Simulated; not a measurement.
# CsMgPO4, one structure, two calculations

Cell: a measured structure from the Crystallography Open Database (COD), ions relaxed with PBE at fixed cell.

```cif
data_CsMgPO4
_symmetry_space_group_name_H-M 'Pnma'
_symmetry_Int_Tables_number 62
_cell_length_a 8.9327
_cell_length_b 5.5277
_cell_length_c 9.6487
_cell_angle_alpha 90.000
_cell_angle_beta 90.000
_cell_angle_gamma 90.000
loop_
_atom_site_label
_atom_site_type_symbol
_atom_site_symmetry_multiplicity
_atom_site_Wyckoff_symbol
_atom_site_fract_x
_atom_site_fract_y
_atom_site_fract_z
Cs Cs 4 c 0.5010 0.2500 0.7010
Mg Mg 4 c 0.3249 0.2500 0.0804
P P 4 c 0.2114 0.2500 0.4202
O13 O 4 c 0.2678 0.2500 0.2697
O17 O 8 d 0.2734 0.0225 0.4950
O25 O 4 c 0.0389 0.2500 0.4241
```

One atom of each set is listed.

First run. Computed with an electronic-structure code: DFT, PBE, plane waves and PAW, scalar-relativistic, 420 eV cutoff, Γ-centred 3×4×3 k-points, Fermi–Dirac smearing 0.02 eV.

```tsv
site	V_zz (10²¹ V/m²)	η
Cs	1.57	0.45
Mg	-0.49	0.44
P	0.37	0.30
O13	8.96	0.06
O17	8.48	0.10
O25	9.23	0.00
```

Second run. The same atoms and settings, except that the functional is r2SCAN and the cutoff is 500 eV.

Question: What does the second run give?

Answer: 

| site | V_zz | η | change of V_zz |
| --- | --- | --- | --- |
| Cs | 1.73 | 0.36 | +0.16 |
| Mg | -0.50 | 0.39 | -0.01 |
| P | 0.35 | 0.49 | -0.02 |
| O13 | 9.00 | 0.06 | +0.04 |
| O17 | 8.61 | 0.10 | +0.13 |
| O25 | 9.33 | 0.00 | +0.10 |

The largest change of V_zz is on Cs, from 1.57 to 1.73. In per cent, |V_zz| changes by +11 on Cs, 0 to +2 on O (all sites that start above 0.5). Where |V_zz| stays above 0.1, η moves most on P, from 0.30 to 0.49.

Without spin–orbit coupling (the program notes it for Cs) the gradients can shift by some per cent, and by up to a factor of two, as the program warns.
For the second run: The largest force is 0.6 eV/Å, so the atoms aren't at the calculated equilibrium and relaxing them would move these values.

Time and hardware: of two timed runs behind this (inputs of 28 atoms), the shorter took 99 s of wall time and the longer 3.1 min, on one thread of Intel Xeon Platinum 8488C (Sapphire Rapids). Launch command: `dft run input.yaml --threads 1 --pin off --max-ram 3072MiB --backend cpu --events-out ev --progress --plain --runs-dir out`. The hosts were shared with other jobs. The program was a development build.
